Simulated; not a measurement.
CuO:

```
CELL_PARAMETERS angstrom
2.34185 -1.71130 0.00000
-1.49182 -1.71130 -5.05787
2.34185 5.13390 0.00000
ATOMIC_POSITIONS crystal
Cu 0.32133 0.95658 0.29054
Cu 0.67867 0.04342 0.70946
Cu 0.32256 0.52186 0.68365
Cu 0.67744 0.47814 0.31635
O 0.41767 0.70732 0.00990
O 0.41393 0.79268 0.65850
O 0.22494 0.34817 0.07342
O 0.94346 0.15183 0.25818
```

Base run:

* Program: an electronic-structure code
* Functional: r2SCAN
* Potentials or basis: built-in PAW
* Cutoff: 500 eV (not typed: the program's choice for these potentials)
* k mesh: 9 × 5 × 5
* Occupations: fermi-dirac, width 0.05 eV
* Spin: no spin polarisation

Its results: band gap on the k mesh none (metal or under the smearing width); pressure 49.4 GPa; largest force 16.039 eV/Å.

Problem. The run is repeated on the same cell with these changes: functional from r2SCAN to PBE; cutoff from 500 eV (not typed: the program's choice for these potentials) to 420 eV (not typed: the program's choice for these potentials); k mesh from 9 × 5 × 5 to 7 × 4 × 4. What comes out?

Solution. Band gap on the k mesh none (metal or under the smearing width); pressure 55.8 GPa; largest force 16.287 eV/Å.

Several settings changed at once, so the effect can't be laid on one alone.

Caveats: the pressure on the cell as given is tens of GPa; the run has no spin polarisation; semilocal functionals often make such compounds metallic where correlation or magnetic order opens a gap, which also shifts bond lengths; forces of over 1 eV/Å show positions far from the minimum, so gaps and moduli don't describe the material at rest; the PAW data sets come from PBE, with cores solved anew for the run's functional, which leaves a small shift of forces and pressure (some runs).

Wall-clock times with 8 atoms in the input: PBE single point, 10 s; r2SCAN band structure, 56 s. They ran on 4 threads of Arm Neoverse V2. Launch command: `dft run input.yaml --threads 4 --pin off --max-ram 11264MiB --backend cpu --events-out ev --progress --plain --runs-dir out`. This isn't a like-for-like benchmark. The hosts were shared, and the program was a development build.
